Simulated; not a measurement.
Level of theory: DFT PBE, scalar-relativistic, plane waves, PAW.

Settings: cutoff 420 eV, Γ-centred mesh 15×15×15 on the computed 4-atom cell, Gaussian smearing of 0.10 eV; no spin polarisation.

```
Y Cl
1.0
     1.87615    1.08320    9.17500
    -1.87615    1.08320    9.17500
     0.00000   -2.16639    9.17500
Y Cl
2 2
Direct
  0.21683 0.21683 0.21683
  0.78317 0.78317 0.78317
  0.38830 0.38830 0.38830
  0.61170 0.61170 0.61170
```

Is this geometry at equilibrium? Which atom feels the largest force?

It isn't. Atom 3 (Cl) feels (0.00, 0.00, -0.16) eV/Å, 0.157 eV/Å in size, and symmetry-related atoms feel the same size.

Give all forces and the stress.

```
atom Fx Fy Fz
  Y1  0.000  0.000   0.031
  Y2  0.000  0.000  -0.031
 Cl3  0.000  0.000  -0.157
 Cl4  0.000  0.000   0.157
```
Stress (GPa, compression positive):
```
1.02 0.00 0.00
0.00 1.02 0.00
0.00 0.00 2.98
```

The cell holds layers, and where no dispersion correction was added their binding is poorly described.

Cost: 1 run of about 1.6 core-minutes, on Arm Neoverse N1 (shared hosts).